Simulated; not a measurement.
# AlP: stiffness from strained cells

Aim: the elastic tensor from the stress of slightly strained cells, and the moduli that follow. Runs: cell and atoms relaxed (PAW); reference run (PAW); cell relaxed at 10 GPa (PAW); at 10 GPa (PAW).

The COD entry's cell or inner coordinates are ideal or old and differ from later refinements, so a difference from it is no clean test against experiment.

Computed with an electronic-structure code (DFT PBEsol, frozen-core PAW, scalar-relativistic unless said, unless a step's input says otherwise).

1 further run of the same task is left out (set aside as unsound or not needed).

## (1) Starting point

It takes space group F-43m (No. 216, cubic). The conventional cell has a = 5.451 Å, b = 5.451 Å, c = 5.451 Å, α = 90.00°, β = 90.00°, γ = 90.00°. Al (site symmetry -43m) has 4 P at 2.36 Å as nearest neighbours. P (site symmetry -43m) is surrounded by 4 Al at 2.36 Å.

Structure file:

```
Al P
1.0
     0.00000    2.72550    2.72550
     2.72550    0.00000    2.72550
     2.72550    2.72550    0.00000
Al P
1 1
Direct
  0.00000 0.00000 0.00000
  0.75000 0.75000 0.75000
```

Cartesian axes are those of the input's lattice vectors. The structure goes back to a database entry.

## (2) Cell and atoms relaxed, PAW

Contents of input.yaml:

```yaml
crystal:
  lattice:
    - [0.0, 2.7255, 2.7255]
    - [2.7255, 0.0, 2.7255]
    - [2.7255, 2.7255, 0.0]
  atoms:
    - { symbol: Al, position: [0.0, 0.0, 0.0] }
    - { symbol: P, position: [0.75, 0.75, 0.75] }
kpoints:
  mp_grid: { grid: [14, 14, 14] }
scf:
  occupations: { method: fermi_dirac, width: 0.1 }
hamiltonian:
  xc: pbesol
  pseudopotentials: { kind: paw }
relax:
  f_tol: 0.002
  max_steps: 80
  cell: {}
output:
  forces: true
  stress: true
```

Launch:

```bash
$ dft run input.yaml --threads 1 --pin off --max-ram 2560MiB --backend cpu --events-out ev --progress --plain --runs-dir out
```

Log:

```text
Engine: dft
Pseudopotentials: kind: paw
Pseudopotential: Al, paw, valence charge 3, recommended cutoff 420 eV (normal), Al.paw
Pseudopotential: P, paw, valence charge 5, recommended cutoff 420 eV (normal), P.paw
Functional definition: PBEsol
  exchange = pbesol_x
  correlation = pbesol_c
Crystal: 2 atoms, lattice volume = 40.492 Å³
Basis set: ecut = 420 eV, 749 PW (Γ), exchange–correlation on 54×54×54 points (8 copies of the dense FFT grid, shifted against one another)
Bands: 8, of which v1, the nominal top of the filled ones, is band 4 counted from 1 (3 counted from 0)
Symmetry: 24 space group operations
Space group: F-43m (ITA 216), of the structure as read, at distance tolerance 3.4e-5 Å
k-points: 104 of 2744 (time reversal used)
Non-local potential: Al, projectors of the file, l = 0: 2, l = 1: 2, l = 2: 1
Non-local potential: P, projectors of the file, l = 0: 2, l = 1: 2, l = 2: 2
PAW form: soft (Blöchl's): semilocal exchange-correlation on the pseudo side does not see the compensation charge
PAW frozen core: Al, regenerated for the run's functional, and the local potential with it (the file was generated under x = pbe(κ = 0.804, μ = 0.2195149727645171), c = pbe(β = 0.06672455060314922))
PAW frozen core: P, regenerated for the run's functional, and the local potential with it (the file was generated under x = pbe(κ = 0.804, μ = 0.2195149727645171), c = pbe(β = 0.06672455060314922))
PAW one-centre angular grid: Al, 110 points (default); XC on 64 Gauss nodes
PAW one-centre angular grid: P, 110 points (default); XC on 64 Gauss nodes
Initial density: superposition of atomic densities (neutral atoms: chi_scale 0, normalization atom), corrected by the library's trained network
Initial wavefunctions: pseudopotential atomic-orbital guess
Functional: x = pbesol(κ = 0.804, μ = 0.12345679012345678), c = pbesol(β = 0.046)
SCF iter   1: F=—  HF=-1265.736744 eV  |F-HF|=—  |Δ(HF+E_count)|=         —  Δρ=3.60e-3  dr2=9.30e-3  ethr=1.77e-3  ⟨swp⟩=5.8  Hψ=7467  notcnv=0
preconditioner: auto → none  [insulator: Δε(μ)=1.374 eV  Ē_g=9.915 eV  σ=0.100 eV  W_gap=1.00  n_scr=8 (ndim 8)  ℏωp=16.5 eV  f_vac=0.000  D(μ)=0.00/eV (n_scr^D=0)  ε∞_Penn≈3.8]
SCF iter   2: F=—  HF=-1265.734283 eV  |F-HF|=—  |Δ(HF+E_count)|=   2.46e-3  Δρ=1.04e-3  dr2=4.39e-4  ethr=1.16e-4  ⟨swp⟩=2.2  Hψ=2030  notcnv=0
SCF iter   3: F=—  HF=-1265.734289 eV  |F-HF|=—  |Δ(HF+E_count)|=   5.80e-6  Δρ=3.92e-4  dr2=6.01e-5  ethr=5.48e-6  ⟨swp⟩=1.6  Hψ=986  notcnv=0
SCF iter   4: F=—  HF=-1265.734291 eV  |F-HF|=—  |Δ(HF+E_count)|=   2.17e-6  Δρ=5.59e-5  dr2=7.31e-7  ethr=7.52e-7  ⟨swp⟩=2.2  Hψ=1218  notcnv=0
iter 5 did not close the SCF: its close was put off for the readings that it lacked (scf_convergence_deferred on its scf_iter line)
SCF iter   5: F=-1265.734292 eV  HF=-1265.734292 eV  |F-HF|=4.79e-9  |Δ(HF+E_count)|=   4.09e-7  Δρ=4.40e-6  dr2=9.27e-9  ethr=9.14e-9  ⟨swp⟩=2.5  Hψ=1250  notcnv=0
SCF iter   6: F=-1265.734292 eV  HF=-1265.734292 eV  |F-HF|=3.55e-10  |Δ(HF+E_count)|=  9.80e-10  Δρ=8.49e-7  dr2=4.76e-10  ethr=1.16e-10  ⟨swp⟩=2.8  Hψ=3063  notcnv=0
SCF 1 converged in 6 iterations: F = -1265.734292 eV  dr2 = 4.76e-10
relax step   1: F+E_penalty+E_count = -1265.73429170 eV  Δ(F+E_penalty+E_count) = +0.000e0 eV  max|allowed force component| = 1.758e-16 eV/Å  Δτ_max = 0.0000 Å  P = +0.948 GPa  Ω = 40.492 Å³  (6 SCF iters, dr2 threshold 1.00e-7 eV, accepted)
Crystal: 2 atoms, lattice volume = 40.813 Å³
Basis set: ecut = 420 eV, 821 PW (Γ), exchange–correlation on 54×54×54 points (8 copies of the dense FFT grid, shifted against one another)
Initial density: handed on by an earlier stage of this run
Initial wavefunctions: those handed on with the density
iter 1 solved again at ethr=1.61e-6 eV; its pass at ethr=3.10e-3 eV (dr2=1.28e-4 eV) is discarded
SCF iter   1: F=—  HF=-1265.735465 eV  |F-HF|=—  |Δ(HF+E_count)|=         —  Δρ=4.36e-4  dr2=1.29e-4  ethr=1.61e-6  ⟨swp⟩=2.3  Hψ=7621  notcnv=0
preconditioner: auto → none  [insulator: Δε(μ)=1.441 eV  Ē_g=9.898 eV  σ=0.100 eV  W_gap=1.00  n_scr=8 (ndim 8)  ℏωp=16.4 eV  f_vac=0.000  D(μ)=0.00/eV (n_scr^D=0)  ε∞_Penn≈3.8]
SCF iter   2: F=—  HF=-1265.735411 eV  |F-HF|=—  |Δ(HF+E_count)|=   5.37e-5  Δρ=1.52e-4  dr2=1.03e-5  ethr=1.61e-6  ⟨swp⟩=2.1  Hψ=1254  notcnv=0
SCF iter   3: F=—  HF=-1265.735408 eV  |F-HF|=—  |Δ(HF+E_count)|=   3.19e-6  Δρ=4.08e-5  dr2=8.75e-7  ethr=1.29e-7  ⟨swp⟩=2.0  Hψ=1125  notcnv=0
SCF iter   4: F=-1265.735408 eV  HF=-1265.735408 eV  |F-HF|=3.76e-9  |Δ(HF+E_count)|=   1.48e-7  Δρ=8.66e-6  dr2=2.20e-8  ethr=2.50e-9  ⟨swp⟩=5.0  Hψ=2739  notcnv=0
SCF 2 converged in 4 iterations: F = -1265.735408 eV  dr2 = 2.20e-8
relax step   2: F+E_penalty+E_count = -1265.73540785 eV  Δ(F+E_penalty+E_count) = -1.116e-3 eV  max|allowed force component| = 3.238e-17 eV/Å  Δτ_max = 0.0000 Å  P = +0.239 GPa  Ω = 40.813 Å³  energy of the carried Pulay correction = -6.818e-5 eV  (4 SCF iters, dr2 threshold 2.00e-7 eV, accepted)
Crystal: 2 atoms, lattice volume = 40.922 Å³
iter 1 solved again at ethr=1.82e-7 eV; its pass at ethr=3.10e-3 eV (dr2=1.45e-5 eV) is discarded
SCF iter   1: F=—  HF=-1265.735484 eV  |F-HF|=—  |Δ(HF+E_count)|=         —  Δρ=1.46e-4  dr2=1.46e-5  ethr=1.82e-7  ⟨swp⟩=2.2  Hψ=7624  notcnv=0
preconditioner: auto → none  [insulator: Δε(μ)=1.451 eV  Ē_g=9.887 eV  σ=0.100 eV  W_gap=1.00  n_scr=8 (ndim 8)  ℏωp=16.4 eV  f_vac=0.000  D(μ)=0.00/eV (n_scr^D=0)  ε∞_Penn≈3.8]
SCF iter   2: F=—  HF=-1265.735468 eV  |F-HF|=—  |Δ(HF+E_count)|=   1.65e-5  Δρ=5.34e-5  dr2=1.25e-6  ethr=1.82e-7  ⟨swp⟩=2.2  Hψ=1259  notcnv=0
SCF iter   3: F=-1265.735467 eV  HF=-1265.735467 eV  |F-HF|=3.05e-8  |Δ(HF+E_count)|=   3.39e-7  Δρ=1.45e-5  dr2=1.12e-7  ethr=1.78e-9  ⟨swp⟩=5.0  Hψ=2747  notcnv=0
SCF 3 converged in 3 iterations: F = -1265.735467 eV  dr2 = 1.12e-7
relax step   3: F+E_penalty+E_count = -1265.73546740 eV  Δ(F+E_penalty+E_count) = -5.956e-5 eV  max|allowed force component| = 5.089e-17 eV/Å  Δτ_max = 0.0000 Å  P = +0.004 GPa  Ω = 40.922 Å³  energy of the carried Pulay correction = -9.126e-5 eV  (3 SCF iters, dr2 threshold 1.42e-7 eV, accepted)
Initial wavefunctions: pseudopotential atomic-orbital guess (no wavefunctions were taken with the density)
iter 1 solved again at ethr=1.40e-7 eV; its pass at ethr=3.10e-3 eV (dr2=1.12e-5 eV) is discarded
SCF iter   1: F=—  HF=-1265.735578 eV  |F-HF|=—  |Δ(HF+E_count)|=         —  Δρ=1.73e-5  dr2=1.17e-7  ethr=1.40e-7  ⟨swp⟩=3.3  Hψ=10104  notcnv=0
preconditioner: auto → none  [insulator: Δε(μ)=1.453 eV  Ē_g=9.888 eV  σ=0.100 eV  W_gap=1.00  n_scr=8 (ndim 8)  ℏωp=16.4 eV  f_vac=0.000  D(μ)=0.00/eV (n_scr^D=0)  ε∞_Penn≈3.8]
SCF iter   2: F=—  HF=-1265.735566 eV  |F-HF|=—  |Δ(HF+E_count)|=   1.21e-5  Δρ=8.96e-6  dr2=2.00e-8  ethr=1.47e-9  ⟨swp⟩=2.5  Hψ=1316  notcnv=0
SCF iter   3: F=—  HF=-1265.735566 eV  |F-HF|=—  |Δ(HF+E_count)|=   1.96e-8  Δρ=2.21e-6  dr2=2.45e-9  ethr=2.50e-10  ⟨swp⟩=2.2  Hψ=1155  notcnv=0
SCF iter   4: F=—  HF=-1265.735566 eV  |F-HF|=—  |Δ(HF+E_count)|=  8.38e-10  Δρ=2.87e-7  dr2=2.18e-11  ethr=3.07e-11  ⟨swp⟩=2.7  Hψ=1319  notcnv=0
SCF iter   5: F=-1265.735566 eV  HF=-1265.735566 eV  |F-HF|=4.55e-13  |Δ(HF+E_count)|=  1.11e-11  Δρ=6.65e-8  dr2=2.00e-12  ethr=1.00e-12  ⟨swp⟩=6.2  Hψ=3243  notcnv=0
SCF 4 converged in 5 iterations: F = -1265.735566 eV  dr2 = 2.00e-12
relax step   4: F+E_penalty+E_count = -1265.73556581 eV  Δ(F+E_penalty+E_count) = -9.841e-5 eV  max|allowed force component| = 6.014e-17 eV/Å  Δτ_max = 0.0000 Å  P = +0.008 GPa  Ω = 40.922 Å³  stress off target by 8.22e-3 GPa  SCF on the basis re-selected at this cell (its energy is not comparable with the rows above)  (5 SCF iters)
basis re-selected at this cell: Δ(F+E_penalty+E_count) = -9.841e-5 eV, ΔP = +0.004 GPa vs the last step (what re-selecting the basis moved, of the pressure what is left beyond the Pulay correction that the steps carried, after the strain that the cell walked since its last selection, with what the two solves' SCF thresholds leave and, on support functions, any second-order correction that the steps lacked; it is no measure of the basis error at this ecutwfc). This SCF's stress stands 8.22e-3 GPa from its target on what of the cell is left free (relax.cell.stress_tol is 5.00e-2 GPa) and its largest allowed force component is 6.01e-17 eV/Å (relax.f_tol is 2.00e-3 eV/Å): within both
SCF converged after 5 iterations
Free energy (F): -1265.735566 eV
Harris-Foulkes:  -1265.735566 eV  (|F-HF|=4.55e-13)
Internal energy: -1265.735547 eV  (E = F + TS)
E sigma→0 (E₀):  -1265.735556 eV
Entropy (-TS):   -0.000019 eV (-0.009 meV/atom)
Fermi energy:    5.742731 eV
--- Per-component energies (eV) ---
  E_band       = 3.905826
  E_kinetic    = 93.495658
  E_local      = -82.462902  (includes V_loc(G=0)·N_el)
  E_nonlocal   = 44.860281
  E_hartree    = 24.686588
  E_xc         = -100.475324
  E_vxc        = -89.930100  (∫ρ·V_xc dr)
  E_paw        = -1009.067276  (= ΣΔE_a)
  E_vpaw       = -11.430291  (= ΣTr[D̂ρ^β])
  E_aug_tail   = 0.000001  (compensation charges beyond the density's cutoff)
  E_ewald      = -236.837808
  E_core_change = 0.065235  (= ΣΔE_core)
  E_smearing   = -0.000019  (= −TS)
  E_closure    = 0.000000  (closes the sum)
  Σ components = -1265.735566   (vs F -1265.735566, Δ=0.00e0)
--- Forces (eV/Å), atoms counted from 1 ---
  atom   1  Al    -0.00000000    -0.00000000     0.00000000
  atom   2  P      0.00000000    -0.00000000    -0.00000000
  max |Σ_I F_I| component: 2.78e-17 eV/Å
--- Stress (GPa, compression-positive) ---
        0.008223       0.000000       0.000000
       -0.000000       0.008223       0.000000
       -0.000000       0.000000       0.008223
  P = ⅓ Tr σ = 0.0082 GPa (0.082 kbar)
--- Relaxed structure (3 steps of the walk, 3 accepted, 1 SCFs on fresh bases) ---
  F+E_penalty+E_count = -1265.73556581 eV   max|allowed force component| = 6.014e-17 eV/Å   (the final SCF, on the basis selected at the relaxed cell)
  cell:  # Å, volume = 40.9223 Å³
    - [1.4840271045808405e-33, 2.735121813863184, 2.735121813863184]
    - [2.735121813863184, 7.031613405395915e-33, 2.735121813863184]
    - [2.735121813863184, 2.735121813863184, 7.70038098471346e-33]
  atoms:
    - { symbol: Al, position: [7.655197601979474e-34, -7.419653060380106e-34, -9.304009393175054e-34] }
    - { symbol: P, position: [0.75, 0.75, 0.75] }
```

Wall time 12 s (1 thread of Arm Neoverse V1, shared host); peak memory 0.34 GiB.

Step by step:

| step | energy from step 1 (eV/cell) | largest force component (eV/Å) | pressure (GPa) | volume (Å³) |
| --- | --- | --- | --- | --- |
| 1 | 0.0000 | 0.0000 | 0.95 | 40.49 |
| 2 | -0.0011 | 0.0000 | 0.24 | 40.81 |
| 3 | -0.0012 | 0.0000 | 0.00 | 40.92 |
| 4 | -0.0013 | 0.0000 | 0.01 | 40.92 |

Step 1 is the start. Step 4 repeats the geometry before on a plane-wave basis chosen anew for that cell, so the energy can jump there without any move; the table keeps such jumps.

| input's cell | before | after | change |
| --- | --- | --- | --- |
| a (Å) | 3.854 | 3.868 | +0.4 % |
| b (Å) | 3.854 | 3.868 | +0.4 % |
| c (Å) | 3.854 | 3.868 | +0.4 % |
| volume (Å³/atom) | 20.25 | 20.46 | +1.1 % |

(Continued in part 2 of 4.)
